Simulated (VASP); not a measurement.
A run of VASP 6.6.1:

File INCAR:

```
SYSTEM = ThGe
ALGO = Normal
EDIFF = 1E-7
ENCUT = 520
GGA = PE
ISIF = 2
ISMEAR = -1
LASPH = .True.
LCHARG = .False.
LREAL = .False.
LWAVE = .False.
NBANDS = 20
NELM = 100
PREC = Accurate
SIGMA = 0.05
```

Contents of KPOINTS:

```
k-points
0
Gamma
  9 9 9
  0 0 0
```

The input POSCAR:

```
ThGe
1.0
    0.0000000000      3.0420450165      3.0420450165
    3.0420450165      0.0000000000      3.0420450165
    3.0420450165      3.0420450165      0.0000000000
Th Ge
1 1
Direct
    0.5000000000      0.5000000000      0.5000000000
    0.0000000000      0.0000000000      0.0000000000
```

Potentials or basis: VASP PAW PBE potentials, release 64 (Th, Ge_d).

Run with:

```bash
$ cat potpaw_PBE.64/Th/POTCAR potpaw_PBE.64/Ge_d/POTCAR > POTCAR
$ mpirun -np 1 vasp_std > vasp.out
```

Hardware: 1 thread of Intel(R) Xeon(R) 6975P-C (Granite Rapids), with other jobs on the host.

Estimate the wall time of this run.

Wall time 21 s on 1 thread of Intel(R) Xeon(R) 6975P-C (Granite Rapids), on a shared host, peak memory 0.2 GiB. Counts: scf iterations 15, k points 35.
